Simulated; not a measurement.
**LiAlSi4O10: O-17 NMR of the central transition**

Cell: a computed structure from the Materials Project (it need not be an observed phase), taken as it stands.

Space group P2/c (No. 13); a = 7.7338, b = 5.2279, c = 11.9480 Å, β = 113.13°.

| site | Wyckoff | site symmetry | x | y | z |
| --- | --- | --- | --- | --- | --- |
| Li | 2f | 2 | 0.5000 | 0.2575 | 0.7500 |
| Al | 2f | 2 | 0.5000 | 0.7579 | 0.7500 |
| Si5 | 4g | 1 | 0.2105 | 0.9991 | 0.3521 |
| Si9 | 4g | 1 | 0.2106 | 0.5048 | 0.0019 |
| O13 | 4g | 1 | 0.7493 | 0.7872 | 0.5410 |
| O14 | 4g | 1 | 0.3650 | 0.0221 | 0.2919 |
| O21 | 4g | 1 | 0.7715 | 0.2875 | 0.5906 |
| O22 | 4g | 1 | 0.3664 | 0.4620 | 0.1388 |
| O23 | 2c | -1 | 0.0000 | 0.5000 | 0.5000 |
| O25 | 2e | 2 | 0.0000 | 0.9566 | 0.7500 |

One atom of each set is listed.

The numbers come from a DFT calculation (PBE, plane waves and PAW, scalar-relativistic, 420 eV cutoff, Γ-centred 3×5×2 k-points, Fermi–Dirac smearing 0.02 eV).

O-17 has I = 5/2 and Q = -25.58 mb (Pyykkö 2018); at 28.2 T its Larmor frequency is ν₀ = 162.8 MHz. Only the quadrupole interaction is simulated: positions count from each site's isotropic chemical shift, and J coupling is left out, as are shift anisotropy and dipolar coupling, which fast spinning averages.

(1) Give C_Q, η, the quadrupolar product P_Q = |C_Q|(1 + η²/3)^½, the second-order isotropic shift and the breadth of the pattern (fast magic-angle spinning) for each O site.

Results:

(1) 

| site | first shell | C_Q (MHz) | η | P_Q (MHz) | δ_QIS (ppm) | breadth (kHz) |
| --- | --- | --- | --- | --- | --- | --- |
| O13 | 2 Si at 1.63 Å, angle 150°; also 1 Li at 3.26 Å | -6.13 | 0.17 | 6.16 | -8.58 | 3.14 |
| O14 | 1 Si at 1.62 Å, 1 Al at 1.75 Å, 1 Li at 1.97 Å | -4.37 | 0.36 | 4.46 | -4.51 | 1.69 |
| O21 | 2 Si at 1.63 Å, angle 156°; also 1 Li at 3.35 Å | -6.28 | 0.15 | 6.31 | -9.00 | 3.27 |
| O22 | 1 Si at 1.62 Å, 1 Al at 1.75 Å, 1 Li at 1.98 Å | -4.45 | 0.31 | 4.52 | -4.63 | 1.73 |
| O23 | 2 Si at 1.62 Å, angle 180° | -6.52 | 0.02 | 6.52 | -9.63 | 3.38 |
| O25 | 2 Si at 1.62 Å, angle 164° | -6.34 | 0.06 | 6.35 | -9.11 | 3.24 |

δ_QIS = −(ν_Q²/30ν₀²)[I(I+1) − 3/4](1 + η²/3) × 10⁶ ppm with ν_Q = 3|C_Q|/[2I(2I−1)]; it falls as 1/B₀² in ppm, and the breadth as 1/B₀ in kHz.

At O13 and O21 V_zz runs parallel to the line that joins its two neighbours (within 2°) in each case. At O14 and O22 V_zz points along its shortest bond, to Si (within 11°) in each case. At O23 and O25 V_zz points along the line of its two bonds (within 1°) in each case.

The run behind this (32 atoms in its input) took 28 s of wall time on one thread of AMD EPYC 9R45 (Zen 5). Command: `dft run input.yaml --threads 1 --pin off --max-ram 2560MiB --backend cpu --events-out ev --progress --plain --runs-dir out`. The host was shared, so the time is rough. The program was a development build.
